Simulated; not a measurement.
## TiGa under pressure: fit and missing row

TiGa, P4/mmm, a = 2.817 Å, c = 3.969 Å. The structure is a Materials Project entry; whether it is the stable form wasn't checked. The program: PBE, PAW, 420 eV, Γ-centred 16×16×10 mesh on 2 atoms, Gaussian smearing 0.10 eV; no spin polarisation. Cell and atoms are relaxed at each pressure, and no other structure is tried, so the rows at high pressure may lie past a change of phase.

```tsv
V (Å³/atom)	P (GPa)
10.985	90.01
12.257	49.98
13.504	24.99
14.458	11.99
?	3.97
15.627	0.93
15.750	0.00
15.882	-0.95
```

Q: Take V0 = 15.750 Å³/atom, fit the third-order Birch–Murnaghan form to the other rows, and predict the missing volume.

A: With the Eulerian strain f = ½[(V0/V)^(2/3) − 1] and y = P/[3f(1 + 2f)^(5/2)], the form is the line y = B0 + 1.5 B0 (B0′ − 4) f. Rows (f, y): 0.13576, 121.2; 0.09097, 120.6; 0.05401, 119.3; 0.02936, 118.0; 0.00262, 116.8; -0.00277, 115.9. Means f = 0.05166, y = 118.63; Σ(Δf)² = 0.01449, ΣΔfΔy = 0.5475; the slope is their ratio. y = 116.7 + 37.79 f GPa, so B0 = 116.7 GPa and B0′ = 4 + 2 × (37.79)/(3 × 116.7) = 4.22. P = 3.97 GPa is met at f = 0.01072 (y = 117.11), so V = V0 (1 + 2f)^(−3/2) = 15.257 Å³/atom. The run gave 15.255 Å³/atom, so the fit is 0.002 Å³/atom too high, within the rms miss on the fitted rows (0.006 Å³/atom).

The mesh isn't the same in all rows (16×16×10, 16×16×12).

Time and hardware: 8 of the runs behind this (inputs of 2 atoms) needed 14 to 44 s of wall time each (median 17 s), on one thread (processor not recorded). Among them: PBE cell relaxation, 44 s. The program was a development build.
